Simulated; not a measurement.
Na3BrO: do energies and stresses tell the same story?

Level of theory: DFT PBE, scalar-relativistic, plane waves, PAW.

Plane waves to 420 eV, a k mesh through Γ of 6×6×6 on the computed 5-atom cell and Gaussian smearing (0.02 eV); no spin polarisation.

Relaxed cell: Pm-3m, a = 4.606 Å, b = 4.606 Å, c = 4.606 Å, α = 90.00°, β = 90.00°, γ = 90.00°, 5 atoms in the primitive cell. Whether it is the stable form of this composition wasn't checked.

Energies at zero smearing and pressures from the stress tensor, at volumes with shape and atoms relaxed:
```tsv
V (Å³/atom)	E − E(first) (meV/atom)	P (GPa)
17.202	0.00	5.33
17.788	-16.34	3.65
18.375	-27.05	2.24
18.961	-32.98	1.03
19.548	-34.81	0.01
20.134	-33.23	-0.86
20.720	-28.69	-1.60
21.502	-18.80	-2.42
```

Problem. Check P = −dE/dV between neighbouring volumes, and get the bulk modulus from the pressures alone.

Solution. With 1 eV/Å³ = 160.2 GPa:
```json
{"middle V (Å³/atom)": "17.495", "−ΔE/ΔV (GPa)": "4.465", "mean P (GPa)": "4.491"}
{"middle V (Å³/atom)": "18.081", "−ΔE/ΔV (GPa)": "2.925", "mean P (GPa)": "2.944"}
{"middle V (Å³/atom)": "18.668", "−ΔE/ΔV (GPa)": "1.620", "mean P (GPa)": "1.634"}
{"middle V (Å³/atom)": "19.254", "−ΔE/ΔV (GPa)": "0.501", "mean P (GPa)": "0.521"}
{"middle V (Å³/atom)": "19.841", "−ΔE/ΔV (GPa)": "-0.433", "mean P (GPa)": "-0.425"}
{"middle V (Å³/atom)": "20.427", "−ΔE/ΔV (GPa)": "-1.240", "mean P (GPa)": "-1.229"}
{"middle V (Å³/atom)": "21.111", "−ΔE/ΔV (GPa)": "-2.025", "mean P (GPa)": "-2.008"}
```

The two differ by 0.03 GPa at most. The mean of two end pressures misses the average over a step by about ΔV² P″/12, up to 0.02 GPa here; with that taken off 0.01 GPa remains. Around V = 19.548 Å³/atom, the two neighbours give B = −V ΔP/ΔV = 19.548 × 1.89 / 1.173 = 31.5 GPa, against B0 = 31.3 GPa from the Birch–Murnaghan fit of the energies.

Wall times with 5 atoms in the input, where recorded: PBE single point (8 runs), 3.7 to 61 s each; PBE cell relaxation, 28 s. They ran on one thread of Arm Neoverse N1. Launch command: `dft run input.yaml --threads 1 --pin off --max-ram 2560MiB --backend cpu --events-out ev --progress --plain --runs-dir out`. Each time covers all that its run computed. The hosts were shared, so the times are rough. The program was a development build.
